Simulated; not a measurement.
**Rb2CdI4 — electric field gradients**

The cell is a computed structure from the Materials Project (it need not be an observed phase).

```xyz
14
Lattice="8.2156 0.0000 0.0000 0.0000 8.4103 0.0000 -3.2066 0.0000 9.6401" Properties=species:S:1:pos:R:3 pbc="T T T"
Rb    0.0066    2.1026    5.3244
Rb    5.0024    6.3077    4.3157
Rb    1.8970    2.1026    0.6383
Rb    3.1121    6.3077    9.0018
Cd    4.1271    2.1026    6.7464
Cd    0.8819    6.3077    2.8937
I     3.5071    2.1026    4.0159
I     1.5019    6.3077    5.6243
I     7.3918    0.0596    2.3044
I    -2.3828    8.3507    7.3357
I    -2.3828    4.2647    7.3357
I     7.3918    4.1456    2.3044
I     1.9303    2.1026    8.4715
I     3.0787    6.3077    1.1687
```

Atom numbers follow the list; atoms alike are taken as one site, whose name carries the number of the first.

Computed with an electronic-structure code: DFT, PBE, plane waves and PAW (field gradients read without the response of the frozen cores, which leaves them typically 4 to 6 % off), scalar-relativistic, 420 eV cutoff, Γ-centred 4×4×3 k-points, Fermi–Dirac smearing 0.02 eV.

Conventions: |V_zz| ≥ |V_yy| ≥ |V_xx|, η = (V_xx − V_yy)/V_zz, C_Q = eQV_zz/h. Directions are in the Cartesian axes of the cell vectors above, for the atom listed; none is given where the gradient is under 0.02 or η is above 0.95.

```
site  first atom         first shell  V_zz (10²¹ V/m²)     η  direction of V_zz (x, y, z)
 Rb1           1  6 I at 3.69–3.80 Å             -1.53  0.64               0.00 0.00 1.00
 Rb3           3  8 I at 3.71–4.40 Å             -0.94  0.12              -0.46 0.00 0.89
  Cd           5  4 I at 2.79–2.82 Å              1.44  0.16               0.00 1.00 0.00
  I7           7      1 Cd at 2.80 Å              37.6  0.07               0.22 0.00 0.98
  I9           9      1 Cd at 2.82 Å              28.6  0.01             -0.63 0.74 -0.22
 I13          13      1 Cd at 2.79 Å              37.5  0.04              0.78 0.00 -0.63
```

At I7, I9 and I13 V_zz points along its bond to Cd (within 3°) in each case.

Without spin–orbit coupling the gradients at and beside I can be off by some per cent, at some sites by more.

Time and hardware: the run behind this (14 atoms in its input) took 1.7 min of wall time on one thread of Intel Xeon Platinum 8375C (Ice Lake), with a peak memory of 1.6 GiB. The command was `dft run input.yaml --threads 1 --pin off --max-ram 3072MiB --backend cpu --events-out ev --progress --plain --runs-dir out`. The host was shared, and the program was a development build.
